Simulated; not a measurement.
# TiSe2: response to strain

TiSe2 is deformed so: zz strain of +1 %. What stress and forces result, by LAPW, PAW and all-electron datasets made for the crystal?

A COD entry behind a cell of this session may itself be a prediction, so a difference from it is no test against experiment.

Method: DFT PBEsol, scalar-relativistic.

### Step 1. Starting point

It takes space group P-3m1 (No. 164, trigonal). The conventional cell has a = 3.536 Å, b = 3.536 Å, c = 6.004 Å, α = 90.00°, β = 90.00°, γ = 120.00°. Ti (site symmetry -3m) is surrounded by 6 Se at 2.55 Å. Around Se (site symmetry 3m) lie 3 Ti at 2.55 Å.

As a file:

```cif
data_structure
_symmetry_space_group_name_H-M 'P 1'
_symmetry_Int_Tables_number 1
_cell_length_a 3.5360
_cell_length_b 3.5360
_cell_length_c 6.0040
_cell_angle_alpha 90.000
_cell_angle_beta 90.000
_cell_angle_gamma 120.000
_cell_volume 65.01
loop_
_atom_site_label
_atom_site_type_symbol
_atom_site_fract_x
_atom_site_fract_y
_atom_site_fract_z
_atom_site_occupancy
Ti1 Ti 0.00000 0.00000 0.00000 1
Se1 Se 0.33333 0.66667 0.25520 1
Se2 Se 0.66667 0.33333 0.74480 1
```

Atoms are numbered in the order of the input: Ti1, Se2, Se3.

### Step 2. The deformed structure

Space group P-3m1 before, P-3m1 after.

### Step 3. Full-potential LAPW

Input file input.yaml:

```yaml
crystal:
  lattice:
    - [3.5360018066, 0.0, 0.0]
    - [-1.7680009033, 3.0622673924, 0.0]
    - [0.0, 0.0, 6.06404]
  atoms:
    - { symbol: Ti, position: [0.0, 0.0, 0.0] }
    - { symbol: Se, position: [0.3333333333, 0.6666666667, 0.2552] }
    - { symbol: Se, position: [0.6666666667, 0.3333333333, 0.7448] }
kpoints:
  mp_grid: { grid: [12, 12, 6] }
  band_path:
    path:
      - [0.0, 0.0, 0.0]
      - [0.5, 0.0, 0.0]
      - [0.3333333333, 0.3333333333, 0.0]
      - [0.0, 0.0, 0.0]
      - [0.0, 0.0, 0.5]
      - [0.5, 0.0, 0.5]
      - [0.3333333333, 0.3333333333, 0.5]
      - [0.0, 0.0, 0.5]
      - [0.5, 0.0, 0.5]
    npoints: 5
scf:
  occupations: { method: fermi_dirac, width: 0.03 }
hamiltonian:
  xc: pbesol
  pseudopotentials: { kind: all_electron, lapw: { basis_error: 0.001 } }
output:
  forces: true
  stress: true
  eigenvalues: true
```

Started as:

```console
> dft run input.yaml --threads 1 --pin off --max-ram 6144MiB --backend cpu --events-out ev --progress --plain --runs-dir out
```

Log, cut to the lines that bear on the results:

```text
LAPW: plane waves up to 8.375 Å⁻¹, error target 1.0e-3 eV per atom; small_component_spin mean_spin; Ti in spheres of 1.287 Å, 12 of its electrons in bands, Dirac shells []; Se in spheres of 1.274 Å, 24 of its electrons in bands, Dirac shells []
[...]
Pseudopotentials: kind: all_electron
Pseudopotential: Ti, LAPW, valence charge 12, Koelling and Harmon's equation, gaussian nucleus
Pseudopotential: Se, LAPW, valence charge 24, Koelling and Harmon's equation, gaussian nucleus
Functional definition: PBEsol
[...]
Crystal: 3 atoms, lattice volume = 65.663 Å³
Basis set: ecut = 267.2584104015334 eV, 665 PW (Γ), exchange–correlation at level 2
Bands: 36, of which v1, the nominal top of the filled ones, is band 30 counted from 1 (29 counted from 0)
Symmetry: 12 space group operations
Space group: P-3m1 (ITA 164), of the structure as read, at distance tolerance 4.0e-5 Å
k-points: 100 of 864
[...]
SCF iter   1: F=—  HF=-155373.036468 eV  |F-HF|=—  |Δ(HF+E_count)|=         —  Δρ=3.22e-2  dr2=9.18e-1  ethr=1.53e-3  ⟨swp⟩=2.0  Hψ=23471  notcnv=0
[...]
the basis was enlarged: its passes take 117.3 KiB over the memory plan, 1 of 1 planned eigensolver slots
[...]
the basis was enlarged: its passes take 177.2 KiB over the memory plan, 1 of 1 planned eigensolver slots
[...]
SCF iter  11: F=-155372.600702 eV  HF=-155372.600702 eV  |F-HF|=4.26e-8  |Δ(HF+E_count)|=   2.48e-7  Δρ=4.70e-6  dr2=1.82e-8  ethr=5.39e-12 (applied; sched 4.44e-12)  ⟨swp⟩=3.0  Hψ=12056  notcnv=0
[...]
NSCF: frozen V_eff on 41 k-points
SCF converged after 11 iterations
Free energy (F): -155372.600702 eV
[...]
E sigma→0 (E₀):  -155372.599376 eV
Entropy (-TS):   -0.002653 eV (-0.884 meV/atom)
Fermi energy:    9.910910 eV
[...]
--- Forces (eV/Å), atoms counted from 1 ---
  atom   1  Ti     0.00000000     0.00000000     0.00000000
  atom   2  Se    -0.00000000     0.00000000    -0.24598341
  atom   3  Se     0.00000000    -0.00000000     0.24598341
[...]
--- Stress (GPa, compression-positive) ---
       -3.261456       0.000000      -0.000000
        0.000000      -3.261456       0.000000
       -0.000000      -0.000000      -2.647902
  P = ⅓ Tr σ = -3.0569 GPa (-30.569 kbar)
--- Band table (eV; the first three rows and the last of 100) ---
[...]
```

It took 71 s on 1 thread of Arm Neoverse V2, shared host; peak memory 0.66 GiB.

Read from it: pressure -3.06 GPa; no gap; largest force 0.246 eV/Å.

### Step 4. Frozen-core PAW

Input file input.yaml:

```yaml
crystal:
  lattice:
    - [3.5360018066, 0.0, 0.0]
    - [-1.7680009033, 3.0622673924, 0.0]
    - [0.0, 0.0, 6.06404]
  atoms:
    - { symbol: Ti, position: [0.0, 0.0, 0.0] }
    - { symbol: Se, position: [0.3333333333, 0.6666666667, 0.2552] }
    - { symbol: Se, position: [0.6666666667, 0.3333333333, 0.7448] }
kpoints:
  mp_grid: { grid: [12, 12, 6] }
scf:
  occupations: { method: fermi_dirac, width: 0.03 }
hamiltonian:
  xc: pbesol
  pseudopotentials: { kind: paw }
output:
  forces: true
  stress: true
  eigenvalues: true
  efg: { contact_densities: true }
```

Started as:

```console
> dft run input.yaml --threads 1 --pin off --max-ram 6144MiB --backend cpu --events-out ev --progress --plain --runs-dir out
```

Log, cut to the lines that bear on the results:

```text
[...]
Pseudopotentials: kind: paw
Pseudopotential: Ti, paw, valence charge 12, recommended cutoff 420 eV (normal)
Pseudopotential: Se, paw, valence charge 16, recommended cutoff 420 eV (normal)
[... 1 set-up line as earlier in the session ...]
[...]
Crystal: 3 atoms, lattice volume = 65.663 Å³
Basis set: ecut = 420 eV, 1287 PW (Γ), exchange–correlation on 48×48×90 points (8 copies of the dense FFT grid, shifted against one another)
Bands: 27, of which v1, the nominal top of the filled ones, is band 22 counted from 1 (21 counted from 0)
[... 2 set-up lines as earlier in the session ...]
k-points: 100 of 864
[...]
SCF iter   1: F=—  HF=-13325.720418 eV  |F-HF|=—  |Δ(HF+E_count)|=         —  Δρ=5.14e-3  dr2=2.34e-2  ethr=1.77e-3  ⟨swp⟩=5.9  Hψ=10199  notcnv=0
[...]
  atom   2  Se    -0.00000000    -0.00000000    -0.24575945
  atom   3  Se     0.00000000     0.00000000     0.24575945
[...]
--- Stress (GPa, compression-positive) ---
       -3.259284      -0.000000      -0.000000
        0.000000      -3.259284       0.000000
       -0.000000       0.000000      -2.648636
  P = ⅓ Tr σ = -3.0557 GPa (-30.557 kbar)
--- PAW observables at the nuclei: V_zz in 10²¹ V/m², potentials from the cell's mean, atoms counted from 1 ---
  atom   1  Ti V_zz =    -2.523350   η = 0.0000   by run symmetry: allowed
            electrostatic potential = -2526.266425 V   contact ρ = 56638.346229 e/Å³
  atom   2  Se V_zz =    -2.523228   η = 0.0000   by run symmetry: allowed
            electrostatic potential = -4710.931449 V   contact ρ = 262401.944710 e/Å³
  atom   3  Se V_zz =    -2.523228   η = 0.0000   by run symmetry: allowed
            electrostatic potential = -4710.931449 V   contact ρ = 262401.944710 e/Å³
--- Band table (eV; the first three rows and the last of 100) ---
[... band rows left out ...]
[...]
```

It took 9 s on 1 thread of Arm Neoverse V2, shared host; peak memory 0.47 GiB.

Result: pressure -3.06 GPa; no gap; largest force 0.246 eV/Å; Vzz Ti1 -2.52 (η = 0.00), Se2 -2.52 (η = 0.00) (10²¹ V/m²).

### Step 5. All-electron PAW on datasets made for the crystal

input.yaml, as its differences from that of step 4:

```diff
@@ -15,3 +15,3 @@
   xc: pbesol
-  pseudopotentials: { kind: paw }
+  pseudopotentials: { kind: all_electron, datasets: crystal }
 output:
```

Started as:

```console
> dft run input.yaml --threads 1 --pin off --max-ram 6144MiB --backend cpu --events-out ev --progress --plain --runs-dir out
```

Log, cut to the lines that bear on the results:

```text
[...]
[... 1 set-up line as earlier in the session ...]
Pseudopotential: Ti, paw, valence charge 12, recommended cutoff 220 eV (normal), Koelling and Harmon's equation, gaussian nucleus
Pseudopotential: Se, paw, valence charge 16, recommended cutoff 220 eV (normal), Koelling and Harmon's equation, gaussian nucleus
[... 1 set-up line as earlier in the session ...]
[...]
Crystal: 3 atoms, lattice volume = 65.663 Å³
Basis set: ecut = 220 eV, 513 PW (Γ), exchange–correlation on 40×40×72 points (8 copies of the dense FFT grid, shifted against one another)
Bands: 12, of which v1, the nominal top of the filled ones, is band 8 counted from 1 (7 counted from 0)
[... 2 set-up lines as earlier in the session ...]
k-points: 100 of 864
[...]
--- Stress (GPa, compression-positive) ---
       -3.266815       0.000000      -0.000000
        0.000000      -3.266815      -0.000000
       -0.000000       0.000000      -2.652705
  P = ⅓ Tr σ = -3.0621 GPa (-30.621 kbar)
  It holds what live shells' own plane waves past their cutoff add
--- PAW observables at the nuclei: V_zz in 10²¹ V/m², potentials from the cell's mean, atoms counted from 1 ---
  atom   1  Ti V_zz =    -2.507639   η = 0.0000   by run symmetry: allowed
            electrostatic potential = -2524.804727 V   contact ρ = 56685.307469 e/Å³
  atom   2  Se V_zz =    -2.566159   η = 0.0000   by run symmetry: allowed
            electrostatic potential = -4709.279952 V   contact ρ = 262469.913358 e/Å³
  atom   3  Se V_zz =    -2.566159   η = 0.0000   by run symmetry: allowed
            electrostatic potential = -4709.279952 V   contact ρ = 262469.913358 e/Å³
--- Band table (eV; the first three rows and the last of 100) ---
  k-point 0: bands = ["-3.9826", "-2.6029", "4.5961", "7.6972", "7.6972", "10.0599", "10.3898", "10.3898", "10.4430", "10.4430"]
[...]
```

Wall time 22 s (1 thread of Arm Neoverse V2, shared host); peak memory 0.72 GiB.

This run gives: pressure -3.06 GPa; no gap; largest force 0.246 eV/Å; Vzz Ti1 -2.51 (η = 0.00), Se2 -2.57 (η = 0.00) (10²¹ V/m²).

### Step 6. Stress and forces compared

Stress (GPa, compression positive):

| method | xx | yy | zz | yz | xz | xy |
| --- | --- | --- | --- | --- | --- | --- |
| LAPW | -3.26 | -3.26 | -2.65 | 0.00 | 0.00 | 0.00 |
| PAW | -3.26 | -3.26 | -2.65 | 0.00 | 0.00 | 0.00 |
| crystal datasets | -3.27 | -3.27 | -2.65 | 0.00 | 0.00 | 0.00 |

Forces (eV/Å):

```
atom  LAPW x  LAPW y  LAPW z  PAW x  PAW y   PAW z  crystal datasets x  crystal datasets y  crystal datasets z
 Ti1   0.000   0.000   0.000  0.000  0.000   0.000               0.000               0.000               0.000
 Se2   0.000   0.000  -0.246  0.000  0.000  -0.246               0.000               0.000              -0.246
 Se3   0.000   0.000   0.246  0.000  0.000   0.246               0.000               0.000               0.246
```

| method | pressure (GPa) | largest force (eV/Å) | Vzz Ti1 (10²¹ V/m²) | Vzz Se2 (10²¹ V/m²) | SCF cycles, all passes |
| --- | --- | --- | --- | --- | --- |
| LAPW | -3.06 | 0.246 | – | – | 11 |
| PAW | -3.06 | 0.246 | -2.52 | -2.52 | 6 |
| crystal datasets | -3.06 | 0.246 | -2.51 | -2.57 | 11 |

### Step 7. Outcome

```
                                 quantity                                              value
                                 pressure  LAPW -3.06, PAW -3.06, crystal datasets -3.06 GPa
largest shear or deviatoric stress (LAPW)                                           0.41 GPa
```

The largest part of the stress beyond the pressure is 0.41 GPa in size, in the zz component; the atoms are carried along and not relaxed. No run of the undeformed cell stands beside it, so the pressure holds what the given cell had before the change. PAW: stress within 0.01 GPa of LAPW, forces within 1 meV/Å. Crystal datasets: stress within 0.01 GPa of LAPW, forces within 1 meV/Å.
